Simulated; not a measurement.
# SnBr4: Br-81 nuclear quadrupole resonance

Cell: a Materials Project structure (computed, not necessarily an observed phase).

Space group P2_1/c (No. 14); a = 10.5907, b = 7.1345, c = 10.7219 Å, β = 102.36°.

```
site  Wyckoff  site symmetry       x       y       z
  Sn       4e              1  0.7520  0.9226  0.1333
 Br5       4e              1  0.8090  0.0857  0.9514
 Br9       4e              1  0.9385  0.5746  0.8146
Br13       4e              1  0.6886  0.9019  0.5738
Br17       4e              1  0.5696  0.4149  0.6944
```

One atom of each set is listed.

All values are calculated (DFT, r2SCAN, plane waves and PAW, scalar-relativistic, 500 eV cutoff, Γ-centred 3×4×3 k-points, Fermi–Dirac smearing 0.02 eV), not measured.

Br-81: I = 3/2, Q = 257.9 mb (year-2017 value). Static lattice, zero field.

Question: At which frequencies do the Br-81 NQR lines lie?

Answer: For I = 3/2 there is one line, ν = (|C_Q|/2)(1 + η²/3)^½.

| site | atoms | V_zz (10²¹ V/m²) | C_Q (MHz) | η | line frequencies (MHz) |
| --- | --- | --- | --- | --- | --- |
| Br5 | 4 | 54.6 | 341 | 0.03 | 170.4 |
| Br9 | 4 | 54.5 | 340 | 0.02 | 169.9 |
| Br13 | 4 | 54.5 | 340 | 0.01 | 169.9 |
| Br17 | 4 | 53.8 | 335 | 0.00 | 167.7 |

Question: And for ⁷⁹Br (I = 3/2, Q = 308.7 mb) on Br5?

Answer: C_Q scales with Q to 408 MHz, with lines at 204.0 MHz.

At Br5, Br9, Br13 and Br17 V_zz points along its bond to Sn (within 1°) in each case.

Without spin–orbit coupling (the program notes it for Sn) the gradients can shift by some per cent, and by up to a factor of two, as the program warns.

Time and hardware: the run behind this (20 atoms in its input) took 3.1 min of wall time on one thread of Intel Xeon Platinum 8488C (Sapphire Rapids). Launch command: `dft run input.yaml --threads 1 --pin off --max-ram 2560MiB --backend cpu --events-out ev --progress --plain --runs-dir out`. The host was shared with other jobs. The program was a development build.
